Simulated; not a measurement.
The system is Hf3Ge.

```
CELL_PARAMETERS angstrom
-2.09397 2.09397 4.63807
2.09397 -2.09397 4.63807
2.09397 2.09397 -4.63807
ATOMIC_POSITIONS crystal
Hf 0.50000 0.50000 0.00000
Hf 0.25000 0.75000 0.50000
Hf 0.75000 0.25000 0.50000
Ge 0.00000 0.00000 0.00000
```

The cell comes from a database or a generator and needn't be the stable form of this composition.

* Program: an electronic-structure code
* Task: relaxation of cell and atoms
* Functional: PBEsol
* Potentials or basis: built-in PAW
* Cutoff: 420 eV (not typed: the program's choice for these potentials)
* k mesh: 9 × 9 × 9
* Occupations: fermi-dirac, width 0.05 eV
* Spin: no spin polarisation

At the start: volume 20.34 Å³/atom.

Task: How do energy, volume and symmetry change on relaxing?

Result: It ends after 5 steps and the volume is 19.52 Å³/atom (-4.0 %); space group I4/mmm (No. 139, to 0.05 Å).

The path:
```tsv
step	energy change (eV)	largest force (eV/Å)	volume (Å³)
1	0.0000	0.0000	81.35
2	-0.0496	0.0000	78.37
3	-0.0501	0.0000	78.07
4	-0.0501	0.0000	78.06
5	-0.0493	0.0000	78.06
```

Final structure:
```
CELL_PARAMETERS angstrom
-2.06475 2.06475 4.57772
2.06475 -2.06475 4.57772
2.06475 2.06475 -4.57772
ATOMIC_POSITIONS crystal
Hf 0.50000 0.50000 0.00000
Hf 0.25000 0.75000 0.50000
Hf 0.75000 0.25000 0.50000
Ge 0.00000 0.00000 0.00000
```

Caveat: the plane-wave basis is chosen anew once the cell has moved, so the energies of steps on either side of that aren't comparable; the PAW data sets come from PBE, with cores solved anew for the run's functional, which leaves a small shift of forces and pressure.

The PBEsol cell relaxation behind this (4 atoms in its input) took 69 s on 2 threads of Arm Neoverse V2, with a peak memory of 0.57 GiB. Command: `dft run input.yaml --threads 2 --pin off --max-ram 5632MiB --backend cpu --events-out ev --progress --plain --runs-dir out`. The host was shared, and the program was a development build.
